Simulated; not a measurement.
## Pd3Au: a faulty run and its cure

The input below was meant for crystalline Pd3Au, with PBE, plane waves and PAW.

```yaml
crystal:
  lattice:
    - [3.96767809, 0.0, 0.0]
    - [0.0, 3.96767809, 0.0]
    - [0.0, 0.0, 3.96767809]
  atoms:
    - { symbol: Pd, position: [0.5, 0.5, 0.0] }
    - { symbol: Pd, position: [0.5, 0.0, 0.5] }
    - { symbol: Pd, position: [0.0, 0.5, 0.5] }
    - { symbol: Au, position: [0.0, 0.0, 0.0] }
basis:
  ecutwfc: 420
kpoints:
  mp_grid: { grid: [10, 10, 10] }
hamiltonian:
  xc: pbe96
scf:
  occupations: { method: gaussian, width: 0.1 }
output:
  forces: true
  stress: true
  eigenvalues: true
```

Output, shortened:

```text
Error: YAML parse error: error: line 16 column 7: hamiltonian.xc: unknown variant `pbe96`, expected one of `lda`, `lda-pw`, `pw92`, `pbe`, `pbesol`, `rpbe`, `revpbe`, `blyp`, `pbe0`, `revpbe0`, `b3lyp`, `b3lyp5`, `hse06`, `wpbeh`, `hiss`, `lc_wpbe`, `cam_b3lyp`, `hf`, `r2scan`, `r2scanh`, `r2scan0`, `r2scan50`
  --> <input>:16:7
   |
14 |   mp_grid: { grid: [10, 10, 10] }
15 | hamiltonian:
16 |   xc: pbe96
   |       ^ hamiltonian.xc: unknown variant `pbe96`, expected one of `lda`, `lda-pw`, `pw92`, `pbe`, `pbesol`, `rpbe`, `revpbe`, `blyp`, `pbe0`, `revpbe0`, `b3lyp`, `b3lyp5`, `hse06`, `wpbeh`, `hiss`, `lc_wpbe`, `cam_b3lyp`, `hf`, `r2scan`, `r2scanh`, `r2scan0`, `r2scan50`
17 | scf:
18 |   occupations: { method: gaussian, width: 0.1 }
   |
```

**Question.** What is the cause?
A. A functional's name that the program doesn't know
B. Fixed occupations on a metal
C. No spin polarisation on a magnet
D. A Hubbard U on a shell that the atom lacks
E. A Hubbard U on a species that isn't in the cell

**Answer.** A. The name isn't in the program's list. The cure is a listed name.

Fix:

```diff
 hamiltonian:
-  xc: pbe96
+  xc: pbe
```

Result of the mended run: a pressure of 3.56 GPa, no gap.